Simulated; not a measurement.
ZrS3:

```
Zr S
1.0
     5.17848    0.00000    0.00000
     0.00000    3.65162    0.00000
    -1.18822    0.00000    9.12082
Zr S
2 6
Cartesian
  3.2901 0.9129 3.1760
  0.7002 2.7387 5.9448
  2.2588 2.7387 1.6070
  1.7315 0.9129 7.5138
  3.2899 2.7387 5.0419
  0.7004 0.9129 4.0789
  -0.3281 0.9129 7.5164
  4.3184 2.7387 1.6044
```

The cell comes from a database or a generator and needn't be the stable form of this composition.

```yaml
Program: an electronic-structure code
Task: single point
Functional: PBEsol
Potentials_or_basis: built-in PAW
Cutoff: "420 eV (not typed: the program's choice for these potentials)"
k_mesh: 5 × 7 × 3
Occupations: fermi-dirac, width 0.05 eV
Spin: no spin polarisation
```

On this cell: pressure -2.4 GPa; largest force 0.310 eV/Å; band gap on the k mesh 1.06 eV, indirect (least direct gap 1.11 eV).

The same run follows on a disturbed copy (atoms moved at random, drawn with an rms of 0.05 Å):

```
Zr S
1.0
     5.17848    0.00000    0.00000
     0.00000    3.65162    0.00000
    -1.18822    0.00000    9.12082
Zr S
2 6
Direct
  0.71566 0.25037 0.34643
  0.28423 0.74070 0.64713
  0.47226 0.74550 0.17707
  0.52471 0.25412 0.82141
  0.75534 0.74537 0.54904
  0.23106 0.24714 0.44169
  0.12580 0.25124 0.81914
  0.88057 0.73936 0.17575
```

What changes?

The energy moves by +2.3 meV/atom; pressure -2.7 GPa; largest force 0.600 eV/Å; band gap on the k mesh 1.08 eV, indirect (least direct gap 1.13 eV).

Forces on the atoms (eV/Å):
```
Zr  -0.155 -0.225 -0.123
Zr  -0.090  0.313  0.035
S    0.545  0.069  0.066
S    0.124 -0.136 -0.269
S    0.187  0.015  0.142
S    0.183 -0.012  0.204
S   -0.217 -0.142 -0.174
S   -0.576  0.116  0.120
```

Stress tensor (GPa, compression positive):
```
-3.20  0.05 -0.06
 0.05 -3.02 -0.56
-0.06 -0.56 -1.77
```

Caveats: odd divisions of the mesh miss points on the zone boundary, where band edges often lie, so the gap on the mesh can be too wide; the PAW data sets come from PBE, with cores solved anew for the run's functional, which leaves a small shift of forces and pressure; this functional lacks dispersion, which binds the layers, so the pressure and a relaxed spacing across them are unreliable (some runs).

A k mesh can miss the band edges.

Time and hardware: of two timed runs behind this (PBEsol single point; inputs of 8 atoms), the shorter took 4.2 s of wall time and the longer 9.6 s, on 4 threads of Arm Neoverse V1. Launch command: `dft run input.yaml --threads 4 --pin off --max-ram 11264MiB --backend cpu --events-out ev --progress --plain --runs-dir out`. The hosts were shared with other jobs. The program was a development build.
